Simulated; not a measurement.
The following input was run with an electronic-structure code.

```yaml
crystal:
  lattice:
    - [5.145, 0.0, 0.0]
    - [0.0, 9.185, 0.0]
    - [0.0, 0.0, 5.447]
  atoms:
    - { symbol: Ti, position: [0.127, 0.127, 0.887], spin: 1.0 }
    - { symbol: Ti, position: [0.627, 0.373, 0.113], spin: 1.0 }
    - { symbol: Ti, position: [0.873, 0.627, 0.613], spin: 1.0 }
    - { symbol: Ti, position: [0.373, 0.873, 0.387], spin: 1.0 }
    - { symbol: Ti, position: [0.873, 0.873, 0.113], spin: 1.0 }
    - { symbol: Ti, position: [0.373, 0.627, 0.887], spin: 1.0 }
    - { symbol: Ti, position: [0.127, 0.373, 0.387], spin: 1.0 }
    - { symbol: Ti, position: [0.627, 0.127, 0.613], spin: 1.0 }
    - { symbol: O, position: [0.465, 0.23, 0.895] }
    - { symbol: O, position: [0.965, 0.27, 0.105] }
    - { symbol: O, position: [0.535, 0.73, 0.605] }
    - { symbol: O, position: [0.035, 0.77, 0.395] }
    - { symbol: O, position: [0.535, 0.77, 0.105] }
    - { symbol: O, position: [0.035, 0.73, 0.895] }
    - { symbol: O, position: [0.465, 0.27, 0.395] }
    - { symbol: O, position: [0.965, 0.23, 0.605] }
    - { symbol: O, position: [0.82, 0.01, 0.845] }
    - { symbol: O, position: [0.32, 0.49, 0.155] }
    - { symbol: O, position: [0.18, 0.51, 0.655] }
    - { symbol: O, position: [0.68, 0.99, 0.345] }
    - { symbol: O, position: [0.18, 0.99, 0.155] }
    - { symbol: O, position: [0.68, 0.51, 0.845] }
    - { symbol: O, position: [0.82, 0.49, 0.345] }
    - { symbol: O, position: [0.32, 0.01, 0.655] }
basis:
  ecutwfc: 420
kpoints:
  mp_grid: { grid: [4, 2, 4] }
hamiltonian:
  xc: pbe
scf:
  occupations: { method: gaussian, width: 0.1 }
  lower_state_search: "off"
output:
  forces: true
  stress: true
  eigenvalues: true
  populations: true
magnetization:
  spin_polarized: true
```

Command:
```bash
dft run input.yaml --threads 4 --pin off --max-ram 10240MiB --backend cpu --events-out ev --progress --plain --runs-dir out
```

All numbers below come from an electronic-structure code, DFT PBE, scalar-relativistic, plane waves, PAW.

Abridged output:

```
Pseudopotentials: kind: paw
Pseudopotential: Ti, paw, valence charge 12, recommended cutoff 420 eV (normal)
Pseudopotential: O, paw, valence charge 6, recommended cutoff 420 eV (normal)
Functional definition: PBE
Crystal: 24 atoms, lattice volume = 257.408 Å³
Basis set: ecut = 420 eV, 5049 PW (Γ), exchange–correlation on 72×128×80 points (8 copies of the dense FFT grid, shifted against one another)
Bands: 124, of which v1, the nominal top of the filled ones, is band 96 counted from 1 (95 counted from 0)
Symmetry: 8 space group operations
Space group: Pbca (ITA 61), of the structure as read, at distance tolerance 6.4e-5 Å
Magnetic group: BNS 61.433 (UNI 531), of the structure as read, at distance tolerance 6.4e-5 Å
k-points: 18 of 32
Initial density: superposition of atomic densities (chi_scale 0.1, normalization cell, long waves kept (reshape's long-wave potential 0.00 eV rms))
Starting moments: Σ|m| = 8 μB on 8 of 24 sites
Initial wavefunctions: pseudopotential atomic-orbital guess
Functional: x = pbe(κ = 0.804, μ = 0.21951497), c = pbe(β = 0.06672455)
SCF iter   1: F=—  HF=-29109.206335 eV  |F-HF|=—  |Δ(HF+E_count)|=         —  Δρ=5.56e-2 (↑5.36e-2 ↓5.56e-2) dr2=1.02e1  dr2_m=4.71e0  M=0.000 μB ∫|m|=1.831 μB  β_m=0.30  ethr=3.10e-3  ⟨swp⟩=4.5  Hψ=16794  notcnv=0
spin=Collinear: Resta preconditioning applied to the charge; magnetization (m = ρ↑ − ρ↓) channel mixes plain (no charge-response kernel on spin).
SCF iter   2: F=—  HF=-29108.850830 eV  |F-HF|=—  |Δ(HF+E_count)|=   3.56e-1  Δρ=4.19e-2 (↑3.33e-2 ↓4.19e-2) dr2=4.15e0  dr2_m=2.42e0  M=0.000 μB ∫|m|=1.612 μB  β_m=0.30  ethr=3.10e-3  ⟨swp⟩=3.0  Hψ=7625  notcnv=0  defer=735
SCF iter   3: F=—  HF=-29108.832983 eV  |F-HF|=—  |Δ(HF+E_count)|=   1.78e-2  Δρ=2.83e-2 (↑2.43e-2 ↓2.83e-2) dr2=1.49e0  dr2_m=1.30e0  M=0.000 μB ∫|m|=1.277 μB  β_m=0.30  ethr=2.16e-3  ⟨swp⟩=2.2  Hψ=5035  notcnv=0  defer=735
SCF iter   4: F=—  HF=-29108.916770 eV  |F-HF|=—  |Δ(HF+E_count)|=   8.38e-2  Δρ=1.95e-2 (↑1.95e-2 ↓1.62e-2) dr2=1.27e-1  dr2_m=7.11e-1  M=0.000 μB ∫|m|=0.980 μB  β_m=0.30  ethr=7.74e-4  ⟨swp⟩=2.0  Hψ=6274  notcnv=0  defer=735
SCF iter   5: F=—  HF=-29109.060649 eV  |F-HF|=—  |Δ(HF+E_count)|=   1.44e-1  Δρ=1.31e-2 (↑1.31e-2 ↓1.27e-2) dr2=1.87e-2  dr2_m=3.85e-1  M=0.000 μB ∫|m|=0.790 μB  β_m=0.30  ethr=6.62e-5  ⟨swp⟩=2.0  Hψ=6766  notcnv=0  defer=737
SCF iter   6: F=—  HF=-29109.134537 eV  |F-HF|=—  |Δ(HF+E_count)|=   7.39e-2  Δρ=9.67e-3 (↑9.41e-3 ↓9.67e-3) dr2=8.51e-3  dr2_m=2.11e-1  M=0.000 μB ∫|m|=0.634 μB  β_m=0.30  ethr=9.75e-6  ⟨swp⟩=2.0  Hψ=5512  notcnv=0  defer=737
SCF iter   7: F=—  HF=-29109.175811 eV  |F-HF|=—  |Δ(HF+E_count)|=   4.13e-2  Δρ=7.07e-3 (↑7.05e-3 ↓7.07e-3) dr2=4.45e-4  dr2_m=1.17e-1  M=0.000 μB ∫|m|=0.509 μB  β_m=0.30  ethr=4.43e-6  ⟨swp⟩=2.0  Hψ=6463  notcnv=0  defer=737
SCF iter   8: F=—  HF=-29109.193908 eV  |F-HF|=—  |Δ(HF+E_count)|=   1.81e-2  Δρ=5.30e-3 (↑5.30e-3 ↓5.27e-3) dr2=1.88e-4  dr2_m=6.59e-2  M=0.000 μB ∫|m|=0.409 μB  β_m=0.30  ethr=2.32e-7  ⟨swp⟩=2.1  Hψ=7107  notcnv=0  defer=737
Mixer restart at iter 8: flushing history
spin-set hold released at iteration 8 (site moments contracting): the magnetisation degrees of freedom join the quasi-Newton model from the next iteration; the mixer history was flushed
SCF iter   9: F=—  HF=-29109.204125 eV  |F-HF|=—  |Δ(HF+E_count)|=   1.02e-2  Δρ=3.99e-3 (↑3.99e-3 ↓3.98e-3) dr2=1.17e-4  dr2_m=3.75e-2  M=0.000 μB ∫|m|=0.330 μB  β_m=0.65  ethr=9.81e-8  ⟨swp⟩=2.4  Hψ=7239  notcnv=0  defer=737
SCF iter  10: F=—  HF=-29109.218476 eV  |F-HF|=—  |Δ(HF+E_count)|=   1.44e-2  Δρ=4.66e-4 (↑4.66e-4 ↓4.38e-4) dr2=9.13e-6  dr2_m=4.81e-4  M=0.000 μB ∫|m|=0.055 μB  β_m=0.82  ethr=6.07e-8  ⟨swp⟩=3.0  Hψ=9487  notcnv=0  defer=737
SCF iter  11: F=—  HF=-29109.218892 eV  |F-HF|=—  |Δ(HF+E_count)|=   4.16e-4  Δρ=1.51e-4 (↑7.64e-5 ↓1.51e-4) dr2=2.14e-5  dr2_m=2.90e-5  M=0.000 μB ∫|m|=0.014 μB  β_m=0.91  ethr=4.76e-9  ⟨swp⟩=3.0  Hψ=9838  notcnv=0  defer=737
SCF iter  12: F=—  HF=-29109.218960 eV  |F-HF|=—  |Δ(HF+E_count)|=   6.84e-5  Δρ=1.18e-4 (↑1.18e-4 ↓1.00e-4) dr2=1.14e-4  dr2_m=2.81e-7  M=0.000 μB ∫|m|=0.001 μB  β_m=0.91  ethr=4.76e-9  ⟨swp⟩=2.5  Hψ=8210  notcnv=0  defer=737
SCF iter  13: F=—  HF=-29109.218939 eV  |F-HF|=—  |Δ(HF+E_count)|=   2.08e-5  Δρ=5.00e-6 (↑3.40e-6 ↓5.00e-6) dr2=1.40e-7  dr2_m=2.51e-8  M=0.000 μB ∫|m|=0.000 μB  β_m=0.96  ethr=4.76e-9  ⟨swp⟩=2.0  Hψ=7179  notcnv=0  defer=737
SCF iter  14: F=-29109.218939 eV  HF=-29109.218939 eV  |F-HF|=5.81e-9  |Δ(HF+E_count)|=   6.68e-8  Δρ=1.12e-6 (↑1.12e-6 ↓1.05e-6) dr2=1.41e-8  dr2_m=4.15e-10  M=0.000 μB ∫|m|=0.000 μB  β_m=0.98  ethr=5.21e-11  ⟨swp⟩=9.5  Hψ=17769  notcnv=0
SCF iter  15: F=-29109.218939 eV  HF=-29109.218939 eV  |F-HF|=1.77e-8  |Δ(HF+E_count)|=   1.18e-8  Δρ=1.43e-6 (↑1.41e-6 ↓1.43e-6) dr2=2.04e-8  dr2_m=2.32e-11  M=0.000 μB ∫|m|=0.000 μB  ethr=7.32e-12  ⟨swp⟩=1.0  Hψ=10635  notcnv=0
WARN: the starting moments were not kept: the SCF closed with an absolute magnetisation of 8.6e-6 μB, where they sum to 8 μB in size (8 sites). That is at most 0.1 of that sum. Measured as dr2_m measures the in/out step, that magnetisation stands 3.7e-12 eV from none, at or under the dr2_threshold of 1.0e-7 eV: it is no larger than a step whose dr2_m would equal this threshold. The system may hold no moment; this SCF shows only that its start led to no more than that. To try another start: raise the starting moments (crystal.atoms[].spin, magnetization.per_species, magnetization.initial_magnetization, or on a non-collinear deck that types none of these the spinor_matrix: blocks that start it ...
SCF 1 converged in 15 iterations: F = -29109.218939 eV  dr2 = 2.04e-8
SCF converged after 15 iterations
Magnetization: 0.0000 μB (96.0000 up, 96.0000 down)
Absolute magnetization: 0.0000 μB (∫|ρ↑−ρ↓|, with the PAW one-centre terms)
Spin contamination: 0.0000 ħ² per cell (⟨S²⟩ above its minimum at these occupations)
Per-site moments (μB) at R_I (Å): [(-7.36469394e-8, 0.79368119), (-7.36469393e-8, 0.79368119), (-7.36469394e-8, 0.79368119), (-7.36469394e-8, 0.79368119), (-7.36469394e-8, 0.79368119), (-7.36469394e-8, 0.79368119), (-7.36469394e-8, 0.79368119), (-7.36469394e-8, 0.79368119), (2.67558305e-7, 0.80726762), (2.67558305e-7, 0.80726762), (2.67558305e-7, 0.80726762), (2.67558305e-7, 0.80726762), (2.67558305e-7, 0.80726762), (2.67558305e-7, 0.80726762), (2.67558305e-7, 0.80726762), (2.67558305e-7, 0.80726762), (2.26572749e-7, 0.79368119), (2.26572749e-7, 0.79368119), (2.26572749e-7, 0.79368119), (2.26572749e-7, 0.79368119), (2.26572749e-7, 0.79368119), (2.26572749e-7, 0.79368119), (2.26572749e-7, 0.7 ...
Free energy (F): -29109.218939 eV
Harris-Foulkes:  -29109.218939 eV  (|F-HF|=1.77e-8)
Internal energy: -29109.218939 eV  (E = F + TS)
E sigma→0 (E₀):  -29109.218939 eV
Fermi energy:    9.323380 eV
--- Per-component energies (eV) ---
  E_band       = -1661.341531
  E_kinetic    = 4991.834836
  E_local      = -13105.615524  (includes V_loc(G=0)·N_el)
  E_nonlocal   = 786.275862
  E_hartree    = 5033.717124
  E_xc         = -1971.881370
  E_vxc        = -2497.410082  (∫ρ·V_xc dr)
  E_paw        = -10888.642980  (= ΣΔE_a)
  E_vpaw       = -1903.899234  (= ΣTr[D̂ρ^β])
  E_aug_tail   = 0.040887  (compensation charges beyond the density's cutoff)
  E_ewald      = -13954.947774
  E_smearing   =  0.000000  (= −TS)
--- Forces (eV/Å), atoms counted from 1 ---
  atom   1  Ti     0.34753377     0.68482894     0.29975040
  atom   2  Ti     0.34753377    -0.68482894    -0.29975040
  atom   3  Ti    -0.34753377     0.68482894    -0.29975040
  atom   4  Ti    -0.34753377    -0.68482894     0.29975040
  atom   5  Ti    -0.34753377    -0.68482894    -0.29975040
  atom   6  Ti    -0.34753377     0.68482894     0.29975040
  atom   7  Ti     0.34753377    -0.68482894     0.29975040
  atom   8  Ti     0.34753377     0.68482894    -0.29975040
  atom   9  O     -0.11640944    -0.09847848    -0.10388631
  atom  10  O     -0.11640944     0.09847848     0.10388631
  atom  11  O      0.11640944    -0.09847848     0.10388631
  atom  12  O      0.11640944     0.09847848    -0.10388631
  atom  13  O      0.11640944     0.09847848     0.10388631
  atom  14  O      0.11640944    -0.09847848    -0.10388631
  atom  15  O     -0.11640944     0.09847848    -0.10388631
  atom  16  O     -0.11640944    -0.09847848     0.10388631
  atom  17  O     -0.06809237    -0.36084686     0.29566306
  atom  18  O     -0.06809237     0.36084686    -0.29566306
  atom  19  O      0.06809237    -0.36084686    -0.29566306
  atom  20  O      0.06809237     0.36084686     0.29566306
  atom  21  O      0.06809237     0.36084686    -0.29566306
  atom  22  O      0.06809237    -0.36084686     0.29566306
  atom  23  O     -0.06809237     0.36084686     0.29566306
  atom  24  O     -0.06809237    -0.36084686    -0.29566306
--- Stress (GPa, compression-positive) ---
        7.280783       0.000000       0.000000
        0.000000       4.688289       0.000000
        0.000000       0.000000       4.194585
  P = ⅓ Tr σ = 5.3879 GPa (53.879 kbar)
--- Band table (eV; the first three rows and the last of 36) ---
  k-point 0 ↑: bands = ["-48.1942", "-48.1862", "-48.1703", "-48.1623", "-48.1505", "-48.1493", "-48.1303", "-48.1291", "-24.6933", "-24.6675", "-24.6559", "-24.6103", "-24.6057", "-24.5788", "-24.5183", "-24.4843", "-24.4645", "-24.4503", "-24.4456", "-24.4230", "-24.4220", "-24.3980", "-24.3889", "-24.3505", "-24.3427", "-24.3425", "-24.3129", "-24.3112", "-24.3039", "-24.2943", "-24.2921", "-24.2878", "-9.5449", "-8.9077", "-8.7649", "-8.5427", "-8.3202", "-8.3047", "-8.2990", "-8.2861", "-8.0684", "-8.0350", "-7.9846", "-7.9609", "-7.8972", "-7.8276", "-7.7566", "-7.7140", "3.3856", "3.3965", "3.7467", "3.7633", "3.9209", "3.9301", "3.9587", "4.0210", "4.1697", "4.1722", "4.2883", "4.295 ...
  k-point 1 ↑: bands = ["-48.1909", "-48.1847", "-48.1742", "-48.1703", "-48.1458", "-48.1431", "-48.1317", "-48.1314", "-24.6894", "-24.6669", "-24.6574", "-24.6434", "-24.5808", "-24.5525", "-24.5153", "-24.5028", "-24.4639", "-24.4597", "-24.4438", "-24.4359", "-24.4128", "-24.3969", "-24.3883", "-24.3632", "-24.3385", "-24.3342", "-24.3216", "-24.3160", "-24.2967", "-24.2902", "-24.2898", "-24.2848", "-9.3927", "-8.9233", "-8.8375", "-8.5450", "-8.4559", "-8.3274", "-8.3263", "-8.2360", "-8.0793", "-7.9991", "-7.9493", "-7.9055", "-7.8857", "-7.8242", "-7.8044", "-7.7494", "3.4819", "3.5373", "3.6201", "3.6783", "3.8055", "3.8289", "3.9417", "4.2185", "4.2253", "4.3679", "4.3719", "4.404 ...
  k-point 2 ↑: bands = ["-48.1821", "-48.1821", "-48.1803", "-48.1803", "-48.1377", "-48.1377", "-48.1360", "-48.1360", "-24.6744", "-24.6744", "-24.6621", "-24.6621", "-24.5380", "-24.5380", "-24.5243", "-24.5243", "-24.4650", "-24.4650", "-24.4493", "-24.4493", "-24.3974", "-24.3974", "-24.3828", "-24.3828", "-24.3281", "-24.3281", "-24.3272", "-24.3272", "-24.2905", "-24.2905", "-24.2838", "-24.2838", "-8.9983", "-8.9983", "-8.9169", "-8.9169", "-8.3640", "-8.3640", "-8.2762", "-8.2762", "-7.9723", "-7.9723", "-7.9503", "-7.9503", "-7.8411", "-7.8411", "-7.8143", "-7.8143", "3.5636", "3.5636", "3.6499", "3.6499", "3.9327", "3.9327", "3.9335", "3.9335", "4.2896", "4.2896", "4.3842", "4.384 ...
  k-point 17 ↓: bands = ["-48.1700", "-48.1700", "-48.1700", "-48.1700", "-48.1480", "-48.1480", "-48.1480", "-48.1480", "-24.6304", "-24.6304", "-24.6304", "-24.6304", "-24.5840", "-24.5840", "-24.5840", "-24.5840", "-24.4483", "-24.4483", "-24.4483", "-24.4483", "-24.3628", "-24.3628", "-24.3628", "-24.3628", "-24.3367", "-24.3367", "-24.3367", "-24.3367", "-24.3006", "-24.3006", "-24.3006", "-24.3006", "-8.7521", "-8.7521", "-8.7521", "-8.7521", "-8.3798", "-8.3798", "-8.3798", "-8.3798", "-8.0525", "-8.0525", "-8.0525", "-8.0525", "-7.8997", "-7.8997", "-7.8997", "-7.8997", "3.6510", "3.6510", "3.6510", "3.6510", "3.7679", "3.7679", "3.7679", "3.7679", "4.5030", "4.5030", "4.5030", "4.50 ...
--- Löwdin populations: 24 sites ---
  site symbol q [e]    m [muB]
     0     Ti     10.6484     0.0000
     1     Ti     10.6484     0.0000
     2     Ti     10.6484     0.0000
     3     Ti     10.6484     0.0000
     4     Ti     10.6484     0.0000
     5     Ti     10.6484     0.0000
     6     Ti     10.6484     0.0000
     7     Ti     10.6484     0.0000
     8      O      6.6647     0.0000
     9      O      6.6647     0.0000
    10      O      6.6647     0.0000
    11      O      6.6647     0.0000
    12      O      6.6647     0.0000
    13      O      6.6647     0.0000
    14      O      6.6647     0.0000
    15      O      6.6647     0.0000
    16      O      6.6078     0.0000
    17      O      6.6078     0.0000
    18      O      6.6078     0.0000
    19      O      6.6078     0.0000
    20      O      6.6078     0.0000
    21      O      6.6078     0.0000
    22      O      6.6078     0.0000
    23      O      6.6078     0.0000
  spilling = 0.003296 (of n_electrons = 192.000000)
```

Self-consistency was reached.

It took 81 s on 4 threads of Intel(R) Xeon(R) Processor @ 2.50GHz (Skylake/Cascade Lake) (shared host), peak memory 1.5 GiB.

The k mesh is coarse.